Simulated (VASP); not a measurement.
# VO2 (P2_1/c) in VASP: band structure with LDA

Aim: the band structure of VO2 with LDA.

Everything below comes from runs of VASP 6.6.1. Logs are shortened: lines on timing, memory, paths and dates and some standing lists are left out, and cuts for length are marked.

**1. Starting point**

Symmetry: P2_1/c, No. 14, monoclinic system. Conventional cell: a = 5.436 Å, b = 4.505 Å, c = 5.434 Å, α = 90.00°, β = 112.01°, γ = 90.00°. V (site symmetry 1) is surrounded by 6 O at 1.88 to 2.00 Å. O (site symmetry 1) has 3 V at 1.88 to 2.00 Å as nearest neighbours. O (site symmetry 1) has 3 V at 1.93 to 1.97 Å as nearest neighbours.

The cell is a database's computed one.

**2. Band structure, LDA, collinear spin, ferromagnetic start**

POSCAR

```
VO2
1.0
    5.4364849039      0.0000000000      0.0000000000
    0.0000000000      4.5049560000      0.0000000000
   -2.0368015928      0.0000000000      5.0376292691
V O
4 8
Direct
    0.2491670000      0.0042160000      0.2451840000
    0.7508330000      0.5042160000      0.2548160000
    0.7508330000      0.9957840000      0.7548160000
    0.2491670000      0.4957840000      0.7451840000
    0.4008060000      0.2986290000      0.1009500000
    0.5991940000      0.7986290000      0.3990500000
    0.5991940000      0.7013710000      0.8990500000
    0.4008060000      0.2013710000      0.6009500000
    0.1001550000      0.7983150000      0.9009400000
    0.8998450000      0.2983150000      0.5990600000
    0.8998450000      0.2016850000      0.0990600000
    0.1001550000      0.7016850000      0.4009400000
```

INCAR.step1

```
  PREC = Accurate
  ENCUT = 520
  EDIFF = 1E-6
  ISMEAR = -1
  SIGMA = 0.05
  LREAL = F
  LASPH = T
  NELM = 100
  ALGO = Normal
  ISIF = 2
  LWAVE = F
  LCHARG = T
  ISPIN = 2
  MAGMOM = 2 2 2 2 0 0 0 0 0 0 0 0
  LORBIT = 11
  LMAXMIX = 4
  GGA = CA
```

KPOINTS.step1

```
Automatic mesh
0
Gamma
  5 6 5
```

INCAR.step2

```
  PREC = Accurate
  ENCUT = 520
  EDIFF = 1E-6
  ISMEAR = 0
  SIGMA = 0.05
  LREAL = F
  LASPH = T
  NELM = 100
  ALGO = Normal
  ISIF = 2
  LWAVE = F
  LCHARG = F
  ISPIN = 2
  MAGMOM = 2 2 2 2 0 0 0 0 0 0 0 0
  LORBIT = 11
  LMAXMIX = 4
  GGA = CA
  ICHARG = 11
```

KPOINTS.step2

```
path GYHCEM1AXH1,MDZ,YD
10
line-mode
reciprocal
 0.0000000000  0.0000000000  0.0000000000  G
-0.5000000000  0.0000000000  0.0000000000  Y

-0.5000000000  0.0000000000  0.0000000000  Y
-0.6364284002  0.0000000000  0.3637863938  H

-0.6364284002  0.0000000000  0.3637863938  H
-0.5000000000  0.0000000000  0.5000000000  C

-0.5000000000  0.0000000000  0.5000000000  C
-0.5000000000 -0.5000000000  0.5000000000  E

-0.5000000000 -0.5000000000  0.5000000000  E
-0.3635715998 -0.5000000000  0.6362136062  M1

-0.3635715998 -0.5000000000  0.6362136062  M1
 0.0000000000 -0.5000000000  0.5000000000  A

 0.0000000000 -0.5000000000  0.5000000000  A
 0.0000000000  0.0000000000  0.5000000000  X

 0.0000000000  0.0000000000  0.5000000000  X
-0.3635715998  0.0000000000  0.6362136062  H1

-0.6364284002 -0.5000000000  0.3637863938  M
-0.5000000000 -0.5000000000  0.0000000000  D

-0.5000000000 -0.5000000000  0.0000000000  D
 0.0000000000 -0.5000000000  0.0000000000  Z

-0.5000000000  0.0000000000  0.0000000000  Y
-0.5000000000 -0.5000000000  0.0000000000  D
```

Potentials or basis: VASP PAW LDA potentials, release 64 (V_sv, O).

Command:

```
$ cat potpaw_LDA.64/V_sv/POTCAR potpaw_LDA.64/O/POTCAR > POTCAR
$ cp INCAR.step1 INCAR
$ cp KPOINTS.step1 KPOINTS
$ mpirun -np 1 vasp_std > vasp.out
$ cp INCAR.step2 INCAR
$ cp KPOINTS.step2 KPOINTS
$ mpirun -np 1 vasp_std > vasp.out
```

OUTCAR:

```text
PREC = Accurate
   ENCUT = 520
   EDIFF = 1E-6
   ISMEAR = 0
   LREAL = F
   LASPH = T
   NELM = 100
   ISIF = 2
   ISPIN = 2
   LORBIT = 11
   GGA = CA
   ICHARG = 11

 ion  position               nearest neighbor table
   1  0.249  0.004  0.245-   5 1.88  12 1.93   9 1.97  11 1.97   6 2.00   8 2.00
   2  0.751  0.504  0.255-   6 1.88  11 1.93  10 1.97  12 1.97   5 2.00   7 2.00
   3  0.751  0.996  0.755-   7 1.88  10 1.93  11 1.97   9 1.97   8 2.00   6 2.00
   4  0.249  0.496  0.745-   8 1.88   9 1.93  12 1.97  10 1.97   7 2.00   5 2.00
   5  0.401  0.299  0.101-   1 1.88   2 2.00   4 2.00
   6  0.599  0.799  0.399-   2 1.88   1 2.00   3 2.00
   7  0.599  0.701  0.899-   3 1.88   4 2.00   2 2.00
   8  0.401  0.201  0.601-   4 1.88   3 2.00   1 2.00
   9  0.100  0.798  0.901-   4 1.93   1 1.97   3 1.97
  10  0.900  0.298  0.599-   3 1.93   2 1.97   4 1.97
  11  0.900  0.202  0.099-   2 1.93   3 1.97   1 1.97
  12  0.100  0.702  0.401-   1 1.93   4 1.97   2 1.97

  LATTYP: Found a simple monoclinic cell.
 ALAT       =     5.4338080000
 B/A-ratio  =     0.8290605778
 C/A-ratio  =     1.0004926387
 COS(beta)  =    -0.3748387121

  Lattice vectors:

 A1 = (  -2.0368015928,   0.0000000000,   5.0376292691)
 A2 = (   0.0000000000,  -4.5049560000,   0.0000000000)
 A3 = (   5.4364849039,   0.0000000000,   0.0000000000)

Analysis of symmetry for initial positions (statically):
=====================================================================
 Subroutine PRICEL returns:
 Original cell was already a primitive cell.

 Routine SETGRP: Setting up the symmetry group for a
 simple monoclinic supercell.

 Subroutine GETGRP returns: Found  4 space group operations
 (whereof  2 operations were pure point group operations)
 out of a pool of  4 trial point group operations.

The static configuration has the point symmetry S_2 .
 The point group associated with its full space group is C_2h.

Analysis of symmetry for dynamics (positions and initial velocities):
=====================================================================
 Subroutine PRICEL returns:
 Original cell was already a primitive cell.

 Routine SETGRP: Setting up the symmetry group for a
 simple monoclinic supercell.

 Subroutine GETGRP returns: Found  4 space group operations
 (whereof  2 operations were pure point group operations)
 out of a pool of  4 trial point group operations.

The dynamic configuration has the point symmetry S_2 .
 The point group associated with its full space group is C_2h.

Analysis of structural, dynamic, and magnetic symmetry:
=====================================================================
 Subroutine PRICEL returns:
 Original cell was already a primitive cell.

 Routine SETGRP: Setting up the symmetry group for a
 simple monoclinic supercell.

 Subroutine GETGRP returns: Found  4 space group operations
 (whereof  2 operations were pure point group operations)
 out of a pool of  4 trial point group operations.

The overall configuration has the point symmetry S_2 .
 The point group associated with its full space group is C_2h.

 Subroutine INISYM returns: Found  4 space group operations
 (whereof  2 operations are pure point group operations),
 and found     1 'primitive' translations

----------------------------------------------------------------------------------------

                                     Primitive cell

  volume of cell :     123.3772

  direct lattice vectors                    reciprocal lattice vectors
     5.436484904  0.000000000  0.000000000     0.183942385  0.000000000  0.074371122
     0.000000000  4.504956000  0.000000000     0.000000000  0.221977751  0.000000000
    -2.036801593  0.000000000  5.037629269     0.000000000  0.000000000  0.198506072

  length of vectors
     5.436484904  4.504956000  5.433808000     0.198408329  0.221977751  0.198506072

  position of ions in fractional coordinates (direct lattice)
     0.249167000  0.004216000  0.245184000
     0.750833000  0.504216000  0.254816000
     0.750833000  0.995784000  0.754816000
     0.249167000  0.495784000  0.745184000
     0.400806000  0.298629000  0.100950000
     0.599194000  0.798629000  0.399050000
[... 85 lines left out ...]
   LASPH  =      T    aspherical Exc in radial PAW
   ENCUT  =  520.0 eV  38.22 Ry    6.18 a.u.  10.11  8.38 10.10*2*pi/ulx,y,z
   NELM   =    100;   NELMIN=  2; NELMDL=  0     # of ELM steps
   EDIFF  = 0.1E-05   stopping-criterion for ELM
   LREAL  =      F    real-space projection
   EDIFFG = 0.1E-04   stopping-criterion for IOM
   NSW    =      0    number of steps for IOM
   IBRION =     -1    ionic relax: 0-MD 1-quasi-New 2-CG
   NFREE  =      0    steps in history (QN), initial steepest desc. (CG)
   ISIF   =      2    stress and relaxation
   ISYM   =      2    0-nonsym 1-usesym 2-fastsym
   POTIM  = 0.5000    time-step for ionic-motion
   TEBEG  =    0.0;   TEEND  =   0.0 temperature during run
   PSTRESS=    0.0 pullay stress
   NELECT =     100.0000    total number of electrons
   NUPDOWN=      -1.0000    fix difference up-down
   EMIN   =  10.00;   EMAX   =-10.00  energy-range for DOS
   EFERMI =   0.00;   METHOD = LEGACY
   ISMEAR =     0;   SIGMA  =   0.05  broadening in eV -4-tet -1-fermi 0-gaus
   EFERMI_NEDOS =   21; number of points for ismear=-14 and -15
   IALGO  =     38    algorithm
   IMIX   =      4    mixing-type and parameters
     AMIX     =   0.40;   BMIX     =  1.00
     AMIX_MAG =   1.60;   BMIX_MAG =  1.00
  volume/ion in A,a.u.               =      10.28        69.38
  Fermi-wavevector in a.u.,A,eV,Ry     =   1.526382  2.884443 31.699417  2.329841
  Thomas-Fermi vector in A             =   2.634423
   LORBIT       =     11    0 simple, 1 ext, 2 COOP (PROOUT), +10 PAW based schemes
   GGA     = CA    functional components
   LHFCALC =     F    Hartree Fock is set to
   AEXX    =    0.0000 exact exchange contribution
   IVDW    =     0    specifies the selected vdW correction
   LEPSILON=     F    determine dielectric tensor
   LRPA    =     F    only Hartree local field effects (RPA)
 spin polarized calculation
 Gauss-broadening in eV      SIGMA  =   0.05
  energy-cutoff  :      520.00
  volume of cell :      123.38
 maximum number of plane-waves:      3352

 number of electron      99.9999985 magnetization       3.9986497

 Free energy of the ion-electron system (eV)
  ---------------------------------------------------
  ext. energy  EPLUGINS =         0.00000000
  ---------------------------------------------------
  free energy    TOTEN  =      -114.11425807 eV

  energy without entropy =     -114.10642492  energy(sigma->0) =     -114.11034149

 E-fermi :   5.5030     XC(G=0): -12.1369

 val. band max:        5.4930832879   @ k =  -0.2020   0.0000   0.5757
 cond. band min:       5.5049666749   @ k =  -0.2020  -0.5000   0.5757
 fundamental gap:      0.0118833870
 Fermi energy:         5.5029677505

 spin component 1

 k-point     1 :       0.0000    0.0000    0.0000
  band No.  band energies     occupation
      1     -59.7838      1.00000
      2     -59.7745      1.00000
      3     -59.7635      1.00000
      4     -59.7635      1.00000
      5     -34.1739      1.00000
      6     -34.1726      1.00000
[... 1549 lines left out ...]
     61       8.3105      0.00000
     62       8.3272      0.00000

 [... further k-points ...]

 spin component 2

 k-point     1 :       0.0000    0.0000    0.0000
  band No.  band energies     occupation
      1     -58.7823      1.00000
      2     -58.7724      1.00000
      3     -58.7609      1.00000
      4     -58.7609      1.00000
      5     -33.2088      1.00000
      6     -33.2047      1.00000
[... 1549 lines left out ...]
     61       8.8977      0.00000
     62       8.8993      0.00000

 [... further k-points ...]

 [bands above 62 left out]

------------------------ aborting loop because EDIFF is reached ----------------------------------------

  FORCE on cell =-STRESS in cart. coord.  units (eV):
  Direction    XX          YY          ZZ          XY          YZ          ZX
  --------------------------------------------------------------------------------------
  -------------------------------------------------------------------------------------
  Total      -17.6440899    -11.4577909    -23.2585006      0.0000000      0.0000000     -7.4335776
  in kB     -229.1262782   -148.7909554   -302.0350554      0.0000000      0.0000000    -96.5324922
  external PRESSURE =    -226.6507630 kB  Pullay stress =       0.0000000 kB

 VOLUME and BASIS-vectors are now :
 -----------------------------------------------------------------------------
  energy-cutoff  :      520.00
  volume of cell :      123.38
      direct lattice vectors                 reciprocal lattice vectors
     5.436484904  0.000000000  0.000000000     0.183942385  0.000000000  0.074371122
     0.000000000  4.504956000  0.000000000     0.000000000  0.221977751  0.000000000
    -2.036801593  0.000000000  5.037629269     0.000000000  0.000000000  0.198506072

 POSITION                                       TOTAL-FORCE (eV/Angst)
 -----------------------------------------------------------------------------------
      0.85520      0.01899      1.23515        -0.186637     -0.120388     -0.081276
      3.56288      2.27147      1.28367         0.186637     -0.120388      0.081276
      2.54448      4.48596      3.80248         0.186637      0.120388      0.081276
     -0.16320      2.23349      3.75396        -0.186637      0.120388     -0.081276
      1.97336      1.34531      0.50855         0.221529      0.243249     -0.132791
      2.44472      3.59779      2.01027        -0.221529      0.243249      0.132791
      1.42632      3.15965      4.52908        -0.221529     -0.243249      0.132791
      0.95496      0.90717      3.02736         0.221529     -0.243249     -0.132791
     -1.29054      3.59637      4.53860        -0.157245      0.127789      0.096720
      3.67183      1.34390      3.01784         0.157245      0.127789     -0.096720
      4.69023      0.90858      0.49903         0.157245     -0.127789     -0.096720
     -0.27214      3.16106      2.01979        -0.157245     -0.127789      0.096720
 -----------------------------------------------------------------------------------
    total drift:                               -0.000000      0.000000      0.000000

  FREE ENERGIE OF THE ION-ELECTRON SYSTEM (eV)
  ---------------------------------------------------
  free  energy   TOTEN  =      -114.1142580673 eV

  energy  without entropy=     -114.1064249155  energy(sigma->0) =     -114.11034149

 total charge

# of ion       s       p       d       tot
------------------------------------------
    1        2.274   6.304   2.877  11.455
    2        2.274   6.304   2.877  11.455
    3        2.274   6.304   2.877  11.455
    4        2.274   6.304   2.877  11.455
    5        1.560   3.416   0.000   4.976
    6        1.560   3.416   0.000   4.976
    7        1.560   3.416   0.000   4.976
    8        1.560   3.416   0.000   4.976
    9        1.559   3.413   0.000   4.973
   10        1.559   3.413   0.000   4.973
   11        1.559   3.413   0.000   4.973
   12        1.559   3.413   0.000   4.973
--------------------------------------------------
tot         21.573  52.533  11.508  85.615

 magnetization (x)

# of ion       s       p       d       tot
------------------------------------------
    1        0.012   0.008   1.015   1.035
    2        0.012   0.008   1.015   1.035
    3        0.012   0.008   1.015   1.035
    4        0.012   0.008   1.015   1.035
    5       -0.001  -0.048   0.000  -0.049
    6       -0.001  -0.048   0.000  -0.049
    7       -0.001  -0.048   0.000  -0.049
    8       -0.001  -0.048   0.000  -0.049
    9       -0.001  -0.047   0.000  -0.049
   10       -0.001  -0.047   0.000  -0.049
   11       -0.001  -0.047   0.000  -0.049
   12       -0.001  -0.047   0.000  -0.049
--------------------------------------------------
tot          0.034  -0.345   4.061   3.750
```

Wall time 31 min (1 thread of Intel Xeon Platinum 8375C at 2.90GHz (Ice Lake), shared host); peak memory 1 GiB.

Results:

```yaml
Band_gap_along_the_path: none (metal or under the smearing width)
Net_moment: 4.00 μB per cell
```

Caveat: the log is that of the step along the path at fixed density, whose energy, stress, charges and moments have no meaning; semilocal functionals often make such compounds metallic where correlation or magnetic order opens a gap, which also shifts bond lengths.
